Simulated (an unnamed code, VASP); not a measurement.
Given: the input of a run of the unnamed code on Al2O3.

Contents of input.yaml:

```yaml
crystal:
  lattice:
    - [2.3988000139, 1.3849478338, 4.4627087]
    - [-2.3988000139, 1.3849478338, 4.4627087]
    - [0.0, -2.7698956675, 4.4627087]
  atoms:
    - { symbol: Al, position: [0.69319815, 0.69319815, 0.69319815] }
    - { symbol: Al, position: [0.30680185, 0.30680185, 0.30680185] }
    - { symbol: Al, position: [0.5, 0.5, 0.5] }
    - { symbol: Al, position: [0.0, 0.0, 0.0] }
    - { symbol: O, position: [0.10797252, 0.39603771, 0.72036147] }
    - { symbol: O, position: [0.27963853, 0.89202748, 0.60396229] }
    - { symbol: O, position: [0.60396229, 0.27963853, 0.89202748] }
    - { symbol: O, position: [0.39603771, 0.72036147, 0.10797252] }
    - { symbol: O, position: [0.72036147, 0.10797252, 0.39603771] }
    - { symbol: O, position: [0.89202748, 0.60396229, 0.27963853] }
hamiltonian:
  xc: pbe
  pseudopotentials: { kind: paw }
kpoints:
  mp_grid: { grid: [7, 7, 7] }
scf:
  occupations: { method: fermi_dirac, width: 0.05 }
output:
  forces: true
  stress: true
  eigenvalues: true
relax:
  f_tol: 0.01
  max_steps: 40
  cell: { stress_tol: 0.05 }
```

Potentials or basis: unnamed-code PAW.

Run with:

```sh
$ dft run input.yaml --threads 4 --pin off --max-ram 11264MiB --backend cpu --events-out ev --progress --plain --runs-dir out
```

Q: Translate it to VASP 6.6.1. Potentials there: VASP PAW PBE potentials, release 64 (Al, O).

A: As run (the cutoff follows the program's own potentials):

File INCAR:

```
ALGO     = Normal         # electronic algorithm
EDIFF    = 1E-6           # SCF threshold, eV
EDIFFG   = -0.02          # ionic threshold
ENCUT    = 600            # plane-wave cutoff, eV
GGA      = PE             # functional
IBRION   = 2              # ionic algorithm
ISIF     = 3              # what is computed and relaxed
ISMEAR   = -1             # smearing method
LASPH    = T              # aspherical terms in the spheres
LCHARG   = F              # write CHGCAR
LREAL    = F              # projectors in reciprocal space
LWAVE    = F              # write WAVECAR
NELM     = 80             # most SCF steps
NSW      = 60             # ionic steps
PREC     = Accurate       # precision mode
SIGMA    = 0.05           # smearing width, eV
```

Contents of KPOINTS:

```
k-points
0
Gamma
  7 7 7
```

The input POSCAR:

```
Al2O3
1.0
    2.3988000139      1.3849478338      4.4627087000
   -2.3988000139      1.3849478338      4.4627087000
    0.0000000000     -2.7698956675      4.4627087000
Al O
4 6
Direct
    0.6931981500      0.6931981500      0.6931981500
    0.3068018500      0.3068018500      0.3068018500
    0.5000000000      0.5000000000      0.5000000000
    0.0000000000      0.0000000000      0.0000000000
    0.1079725200      0.3960377100      0.7203614700
    0.2796385300      0.8920274800      0.6039622900
    0.6039622900      0.2796385300      0.8920274800
    0.3960377100      0.7203614700      0.1079725200
    0.7203614700      0.1079725200      0.3960377100
    0.8920274800      0.6039622900      0.2796385300
```

Potentials or basis: VASP PAW PBE potentials, release 64 (Al, O).

Launch:

```bash
$ cat potpaw_PBE.64/Al/POTCAR potpaw_PBE.64/O/POTCAR > POTCAR
$ mpirun -np 1 vasp_std > vasp.out
```

Both were run:

|  | VASP | unnamed code | unnamed code less VASP |
| --- | --- | --- | --- |
| gap on the k mesh at the Fermi level, each at its own relaxed structure (eV) | 5.67 | 5.66 | -0.007 |
| relaxed volume (Å³/atom) | 9.20 | 9.21 | +0.016 |
| relaxed cell length with the largest relative difference (Å) | 5.315 | 5.320 | +0.0053 |
| energy change over the relaxation (meV/atom) | -7 | -8 | -0.8 |

Caveats: an odd mesh through Γ misses points on the zone boundary, where band edges often lie (VASP); odd divisions of the mesh miss points on the zone boundary, where band edges often lie, so the gap on the mesh can be too wide (unnamed code); the plane-wave basis is chosen anew once the cell has moved, so the energies of steps on either side of that aren't comparable (unnamed code); the pressure holds a Pulay correction of +0.8 GPa for the finite cutoff (unnamed code). A hybrid or GW would open this gap; PBE tends to underestimate it.

Cost of the runs:

- unnamed code: 25 s of wall time on 4 threads of an Arm Neoverse V1, started by `dft run input.yaml --threads 4 --pin off --max-ram 11264MiB --backend cpu --events-out ev --progress --plain --runs-dir out`.

Each time is that of a single run on a shared host, so it is rough. The unnamed code's time covers its whole relaxation, of 8 steps. The unnamed code was a development build. These times show the scale of the cost.
